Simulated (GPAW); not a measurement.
Runs of GPAW 26.7.0 on Ge. The structure is tetragonal, space group I4_1/amd (No. 141). The conventional cell has a = 5.149 Å, b = 5.149 Å, c = 2.795 Å, α = 90.00°, β = 90.00°, γ = 90.00°. Ge (site symmetry -4m2) is surrounded by 6 Ge at 2.67 to 2.79 Å. This isn't the form of Ge at room conditions, which is diamond.

```csv
task,level,potentials or basis,spin,cell,k mesh,smearing,band path,band points,optimizer,fmax,max steps,gap on the mesh (eV),pressure (GPa),relaxed volume (Å³/atom)
band structure,LDA,"the program's PAW data sets (release 1.2.1) made for this functional, pw",off,as given,11 × 11 × 11,fermi-dirac 0.05 eV,"GXMGZPNZ1M,XP",80,-,-,-,-,(a),-
relaxation of cell and atoms,PBE,"GPAW PAW data sets (gpaw-data 1.2.1), pw",off,relaxed,11 × 11 × 11,fermi-dirac 0.05 eV,-,-,BFGS,0.02 eV/Å,60,none,-0.1,(b)
single point,PBE,"GPAW PAW data sets (gpaw-data 1.2.1), pw",off,as given,11 × 11 × 11,gaussian 0.012 eV,-,-,-,-,-,none,3.1,-
relaxation of cell and atoms,BLYP,"PAW data sets generated in the run's folder for this functional, pw",off,relaxed,11 × 11 × 11,fermi-dirac 0.05 eV,-,-,BFGS,0.02 eV/Å,40,none,0.0,21.22
band structure,PBE,"GPAW PAW data sets (gpaw-data 1.2.1), pw","SOC, no magnetisation",as given,8 × 8 × 8,fermi-dirac 0.05 eV,"GXMGZPNZ1M,XP",80,-,-,-,-,2.9,-
band structure,PBE,"GPAW PAW data sets (gpaw-data 1.2.1), pw",off,as given,11 × 11 × 11,fermi-dirac 0.05 eV,"GXMGZPNZ1M,XP",60,-,-,-,-,3.1,-
band structure,r2SCAN,"GPAW PAW data sets (gpaw-data 1.2.1), pw",off,as given,11 × 11 × 11,fermi-dirac 0.05 eV,"GXMGZPNZ1M,XP",100,-,-,-,-,0.2,-
band structure,BLYP,"PAW data sets generated in the run's folder for this functional, pw",off,as given,11 × 11 × 11,fermi-dirac 0.05 eV,"GXMGZPNZ1M,XP",80,-,-,-,-,9.6,-
single point,PBE,"GPAW PAW data sets (gpaw-data 1.2.1), pw",off,as given,11 × 11 × 11,gaussian 0.011 eV,-,-,-,-,-,none,3.1,-
```

Alike in all rows: cutoff (eV) 600.

Problem. Estimate the missing entries.

Solution. (a) -2.5; (b) 19.30.

Caveats: the real-space grid changes only in steps as the cell moves (some runs); spin-orbit coupling was added after a scalar SCF, so levels and gaps hold it while energy, forces, pressure and moments don't (some runs); this program's spin-orbit splittings come out too wide for heavy elements (some runs); the PAW data sets were made with another functional, which shifts forces and pressure a little (some runs).

A k mesh can miss the band edges, and rows without SOC leave out spin-orbit coupling on Ge.

A gap of «none» marks a metal or a gap under the smearing width.

Wall times with 2 atoms in the input: PBE single point (2 runs), 31 s each; PBE band structure (2 runs), 34 to 44 s each; BLYP band structure, 48 s; LDA band structure, 49 s; BLYP cell relaxation, 2.6 min; PBE cell relaxation, 2.8 min; r2SCAN band structure, 4.7 min. They ran on one thread of Arm Neoverse V1. The times give a sense of scale, and aren't a controlled comparison. The hosts were shared, so the times are rough.
